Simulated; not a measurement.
# BiClO: do energies and stresses tell the same story?

Method: DFT PBE, scalar-relativistic, plane waves, PAW.

Plane waves to 420 eV, a k mesh through Γ of 6×6×4 on the computed 6-atom cell and Gaussian smearing (0.02 eV); no spin polarisation.

Relaxed cell: P4/nmm, a = 3.911 Å, b = 3.911 Å, c = 8.108 Å, α = 90.00°, β = 90.00°, γ = 90.00°, 6 atoms in the primitive cell.

Energies at zero smearing and pressures from the stress tensor, at volumes with shape and atoms relaxed:
```json
{"V (Å³/atom)": "18.188", "E − E(first) (meV/atom)": "0.00", "P (GPa)": "4.205"}
{"V (Å³/atom)": "18.808", "E − E(first) (meV/atom)": "-12.02", "P (GPa)": "2.195"}
{"V (Å³/atom)": "19.428", "E − E(first) (meV/atom)": "-17.79", "P (GPa)": "0.994"}
{"V (Å³/atom)": "20.048", "E − E(first) (meV/atom)": "-20.12", "P (GPa)": "0.378"}
{"V (Å³/atom)": "20.668", "E − E(first) (meV/atom)": "-20.76", "P (GPa)": "0.013"}
{"V (Å³/atom)": "21.289", "E − E(first) (meV/atom)": "-20.61", "P (GPa)": "-0.201"}
{"V (Å³/atom)": "21.909", "E − E(first) (meV/atom)": "-20.16", "P (GPa)": "-0.211"}
{"V (Å³/atom)": "22.735", "E − E(first) (meV/atom)": "-19.36", "P (GPa)": "-0.241"}
```

Task: Check P = −dE/dV between neighbouring volumes, and get the bulk modulus from the pressures alone.

Result: With 1 eV/Å³ = 160.2 GPa:
```json
{"middle V (Å³/atom)": "18.498", "−ΔE/ΔV (GPa)": "3.106", "mean P (GPa)": "3.200"}
{"middle V (Å³/atom)": "19.118", "−ΔE/ΔV (GPa)": "1.492", "mean P (GPa)": "1.595"}
{"middle V (Å³/atom)": "19.738", "−ΔE/ΔV (GPa)": "0.600", "mean P (GPa)": "0.686"}
{"middle V (Å³/atom)": "20.358", "−ΔE/ΔV (GPa)": "0.167", "mean P (GPa)": "0.196"}
{"middle V (Å³/atom)": "20.979", "−ΔE/ΔV (GPa)": "-0.040", "mean P (GPa)": "-0.094"}
{"middle V (Å³/atom)": "21.599", "−ΔE/ΔV (GPa)": "-0.117", "mean P (GPa)": "-0.206"}
{"middle V (Å³/atom)": "22.322", "−ΔE/ΔV (GPa)": "-0.154", "mean P (GPa)": "-0.226"}
```

The two differ by 0.102 GPa at most. The mean of two end pressures misses the average over a step by about ΔV² P″/12, up to 0.080 GPa here; with that taken off 0.098 GPa remains, from the finite cutoff, the mesh or the relaxation's tolerance. Around V = 20.668 Å³/atom, the two neighbours give B = −V ΔP/ΔV = 20.668 × 0.580 / 1.240 = 9.7 GPa, against B0 = 9.5 GPa from the Birch–Murnaghan fit of the energies, which describes these points poorly (B0' = 27.3).

Spin–orbit coupling is left out, which can shift energies with elements as heavy as these. The cell holds layers, and where no dispersion correction was added their binding is poorly described.

Wall time of the runs with 6 atoms in the input, where recorded: PBE cell relaxation, 15 s; PBE fixed-volume relaxation (7 runs), 35 to 45 s each; PBE single point, 68 s. They ran on one thread of Arm Neoverse V2. Launch command: `dft run input.yaml --threads 1 --pin off --max-ram 2560MiB --backend cpu --events-out ev --progress --plain --runs-dir out`. Each time covers all that its run computed. The hosts were shared, so the times are rough. The program was a development build.
